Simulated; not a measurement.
Wires are cut from relaxed bulk FeCo (Pm-3m, 11.51 Å³/atom, gap on the mesh 0.00 eV); atoms and period are relaxed, and energies count from that bulk.

Level of theory: DFT PBE, scalar-relativistic, plane waves, PAW.

Cutoff 420 eV, Gaussian smearing of 0.05 eV, energies at zero smearing, symmetry of each start kept, collinear spin where a moment is listed.

```
                             start atoms k mesh excess energy (eV per host atom) line energy (eV/Å) period (Å) gap on the mesh (eV) size of the moment (μB per cell)
[110] wire, 8 host atoms a period*      8  1×1×14                             1.248               3.760       2.656                     0                             19.18
[110] wire, 20 host atoms a period     20  1×1×14                             0.881               4.536       3.885                     0                             46.88
```

* ends far from its start.

Only parallel moments were tried here.

Each run keeps its start's symmetry and one magnetic start, so lower states can exist.

Cost: 2 runs of about 65 core-minutes in all, on Intel Xeon 6975P-C (Granite Rapids) (shared hosts).